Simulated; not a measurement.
Relax this structure to zero stress and force, keeping its symmetry:

```cif
data_structure
_symmetry_space_group_name_H-M 'Fm-3m'
_symmetry_Int_Tables_number 225
_cell_length_a 5.2179
_cell_length_b 5.2179
_cell_length_c 5.2179
_cell_angle_alpha 90.000
_cell_angle_beta 90.000
_cell_angle_gamma 90.000
_cell_volume 142.07
loop_
_atom_site_label
_atom_site_type_symbol
_atom_site_symmetry_multiplicity
_atom_site_Wyckoff_symbol
_atom_site_fract_x
_atom_site_fract_y
_atom_site_fract_z
_atom_site_occupancy
Sc1 Sc 4 b 0.50000 0.00000 0.00000 1
S1 S 4 a 0.00000 0.00000 0.00000 1
```

Method: DFT PBE+D3(BJ), scalar-relativistic, plane waves, PAW.

Settings: cutoff 420 eV, Γ-centred mesh 14×14×14 on the computed 2-atom cell, Gaussian smearing of 0.10 eV; no spin polarisation.

**Question.** What does it relax to?

**Answer.** The volume falls by 0.70 Å³/atom to 17.06 Å³/atom, and the energy falls by 9.3 meV/atom. Final structure:
```
Sc S
1.0
     0.00000    2.57420    2.57420
     2.57420    0.00000    2.57420
     2.57420    2.57420    0.00000
Sc S
1 1
Direct
  0.50000 0.50000 0.50000
  0.00000 0.00000 0.00000
```

Course of the relaxation (steps run on the plane waves of an earlier cell, and the basis is chosen afresh near the end, so energy and pressure can step there; trial steps that raised the energy were taken back; energies are free energies):

| step | E − E_final (meV/atom) | P (GPa) | V (Å³/atom) |
| --- | --- | --- | --- |
| 1 | 9.3 | -4.06 | 17.76 |
| 2 | 0.1 | 0.65 | 16.95 |
| 3 | -0.1 | -0.04 | 17.06 |
| 4 | 0.0 | -0.04 | 17.06 |

Spin polarisation was left out, and a magnetic state may lie lower.

Time and hardware: a run of the PBE+D3(BJ) cell relaxation behind this (2 atoms in its input) took 14 s (wall time) on one thread of Arm Neoverse V1. The command was `dft run input.yaml --threads 1 --pin off --max-ram 2560MiB --backend cpu --events-out ev --progress --plain --runs-dir out`. The host was shared, so the time is rough. The program was a development build.
